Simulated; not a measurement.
**Formation energy of GdCu2**

Method: PBE, scalar-relativistic; collinear spin; PAW, 420 eV, 8×8×8 k-mesh, Gaussian smearing of 0.05 eV. The datasets are the program's generated set soft_2.

The chain of runs began from a structure of the Materials Project database, expanded in volume; all values here are this work's own. Such entries can be computed or ordered models and not known phases.

It takes space group Imma (No. 74, orthorhombic). Conventional cell: a = 4.352 Å, b = 6.901 Å, c = 7.367 Å, α = 90.00°, β = 90.00°, γ = 90.00°. Cu (site symmetry m) has 4 Cu at 2.51 to 2.74 Å as nearest neighbours. Gd (site symmetry mm2) is surrounded by 12 Cu at 2.99 to 3.15 Å. (Neighbours are counted to 15 % beyond the shortest distance.)

The elements were computed in their standard states with the same datasets, cutoff and functional. The compound's run is ferromagnetic, with site spin moments Gd 6.98 μB. Total energies depend on the potentials used, so only differences within one code and one set of settings carry meaning.

Energy of the relaxed cell (6 atoms, smearing extrapolated to zero): -45166.648 eV. Elements, in eV/atom: Cu -6625.175, Gd -9332.227.

What is the formation energy?

[-45166.648 − (4 × -6625.175 + 2 × -9332.227)] / 6 = -0.25 eV/atom, or -24 kJ per mole of atoms.

The value is for 0 K, without zero-point energy. A negative value shows stability against the elements alone, not against other compounds or structures.

Without a U the 4f levels of Gd lie too near the Fermi level, so their share of the states there, and what hangs on it, is overstated. No spin–orbit coupling, a notable omission for heavy elements. The run wasn't fully tested for a lower electronic state. Site moments are of spin, integrated over atomic spheres.

Run time: the run behind this (6 atoms in its input, 2 SCF iterations) took 2.9 min on 4 threads of Arm Neoverse V2, with a peak memory of 3.2 GiB. The command was `dft run input.yaml --threads 4 --pin off --max-ram 7168MiB --backend cpu --events-out ev --progress --plain --runs-dir out`. The host was shared, and the program was a development build.
